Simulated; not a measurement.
YN:

```
Y N
1.0
     0.00000    2.64799    2.64799
     2.64799    0.00000    2.64799
     2.64799    2.64799    0.00000
Y N
1 1
Direct
  0.00000 0.00000 0.00000
  0.25000 0.25000 0.25000
```

The cell comes from a database or a generator and needn't be the stable form of this composition.

- Program: an electronic-structure code
- Task: relaxation of cell and atoms
- Functional: BLYP
- Potentials or basis: built-in PAW
- Cutoff: 420 eV (not typed: the program's choice for these potentials)
- k mesh: 9 × 9 × 9
- Occupations: fermi-dirac, width 0.05 eV
- Spin: no spin polarisation

At the start: volume 18.57 Å³/atom.

Question: How do energy, volume and symmetry change on relaxing?

Answer: It ends after 4 steps and the volume is 18.94 Å³/atom (+2.0 %); space group F-43m (No. 216, to 0.05 Å).

The path:
```
step  energy change (eV)  largest force (eV/Å)  volume (Å³)
   1              0.0000                0.0000        37.13
   2             -0.0016                0.0000        38.25
   3             -0.0036                0.0000        37.87
   4             -0.0052                0.0000        37.87
```

Final structure:
```yaml
crystal:
  lattice:
    - [0.00000, 2.66542, 2.66542]
    - [2.66542, 0.00000, 2.66542]
    - [2.66542, 2.66542, 0.00000]
  atoms:
    - { symbol: Y, position: [0.00000, 0.00000, 0.00000] }
    - { symbol: N, position: [0.25000, 0.25000, 0.25000] }
```

Caveat: the plane-wave basis is chosen anew once the cell has moved, so the energies of steps on either side of that aren't comparable; the PAW data sets come from PBE, with cores solved anew for the run's functional, which leaves a small shift of forces and pressure.

The BLYP cell relaxation behind this (2 atoms in its input) took 4.6 s (wall time) on 2 threads of Arm Neoverse V2, with a peak memory of 0.31 GiB. Launch command: `dft run input.yaml --threads 2 --pin off --max-ram 5632MiB --backend cpu --events-out ev --progress --plain --runs-dir out`. The host was shared with other jobs. The program was a development build.
